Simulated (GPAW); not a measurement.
Crystal: TaN.

```
CELL_PARAMETERS angstrom
0.00000 2.21132 2.21132
2.21132 0.00000 2.21132
2.21132 2.21132 0.00000
ATOMIC_POSITIONS crystal
Ta 0.50000 0.50000 0.50000
N 0.00000 0.00000 0.00000
```

The cell comes from a database or a generator and needn't be the stable form of this composition.

| Quantity | Value |
| --- | --- |
| Program | GPAW 26.7.0 |
| Task | relaxation of cell and atoms |
| Functional | PBEsol |
| Potentials or basis | PAW data sets generated in the run's folder for this functional |
| Cutoff | 800 eV |
| Basis | pw |
| k mesh | 10 × 10 × 10 |
| Occupations | fermi-dirac, width 0.05 eV |
| Spin | no spin polarisation |

At the start: pressure -11.1 GPa; volume 10.81 Å³/atom.

**Question.** Where does the relaxation end?

**Answer.** Over 17 steps the energy falls by 11.2 meV/atom and the volume is 10.46 Å³/atom (-3.2 %); space group Fm-3m (No. 225, to 0.05 Å).

The path:
```tsv
step	energy change (eV)	largest force (eV/Å)	pressure (GPa)	volume (Å³)
1	0.0000	0.0000	-11.09	21.63
2	-0.0131	0.0000	-7.53	21.39
3	-0.0225	0.0000	-1.16	20.99
4	-0.0145	0.0000	6.20	20.57
5	-0.0157	0.0000	5.63	20.60
6	-0.0179	0.0000	4.54	20.66
7	-0.0202	0.0000	3.06	20.75
8	-0.0218	0.0000	1.33	20.84
9	-0.0225	0.0000	-0.48	20.95
10	-0.0225	0.0000	-0.47	20.95
11	-0.0225	0.0000	-0.45	20.95
12	-0.0225	0.0000	-0.42	20.94
13	-0.0225	0.0000	-0.38	20.94
14	-0.0225	0.0000	-0.33	20.94
15	-0.0225	0.0000	-0.28	20.94
16	-0.0225	0.0000	-0.21	20.93
17	-0.0224	0.0000	-0.14	20.93
```

Final structure:
```
Ta N
1.0
     0.00000    2.18724    2.18724
     2.18724    0.00000    2.18724
     2.18724    2.18724    0.00000
Ta N
1 1
Cartesian
  2.1872 2.1872 2.1872
  0.0000 0.0000 0.0000
```

Caveat: the real-space grid changes only in steps as the cell moves.

Cost: the PBEsol cell relaxation behind this (2 atoms in its input) took 6.1 min on one thread of Intel Xeon Platinum 8259CL (Skylake/Cascade Lake). The host was shared with other jobs.
